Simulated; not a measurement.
## CuCl2: equation of state with r2SCAN

CuCl2:

```
Cu Cl
1.0
     4.52065    0.00000    0.00000
     0.00000    4.52065    0.00000
     0.00000    0.00000    4.31771
Cu Cl
1 2
Direct
  0.00000 0.00000 0.00000
  0.00000 0.50000 0.00000
  0.50000 0.00000 0.00000
```

Measurements of this composition are mostly on another form, of space group No. 12.

```json
{
 "Program": "unnamed code",
 "Task": "equation of state",
 "Functional": "r2SCAN",
 "Potentials or basis": "all-electron LAPW, scalar-relativistic",
 "Basis error allowed": "0.002 eV/atom",
 "k mesh": "6 × 6 × 6",
 "Occupations": "fermi-dirac, width 0.05 eV",
 "Spin": "no spin polarisation"
}
```

```json
{"Equilibrium volume": "28.75 Å³/atom", "Bulk modulus at fixed shape and positions": "39 GPa", "Pressure derivative of the bulk modulus": "4.9"}
```

Energy against volume, from the lowest point:
| volume (Å³/atom) | energy (meV/atom) |
| --- | --- |
| 27.648 | 5.52 |
| 28.236 | 1.13 |
| 28.824 | 0.00 |
| 29.413 | 1.73 |
| 30.001 | 6.01 |
| 30.589 | 12.55 |
| 31.177 | 21.08 |

All runs of the series together: 87 s on 2 threads of Arm Neoverse V2, with other jobs on the host.

Caveat: the cell was scaled at fixed shape and fractional positions, which overstates the stiffness of a crystal with free parameters, most of all of layers and chains; the run has no spin polarisation.
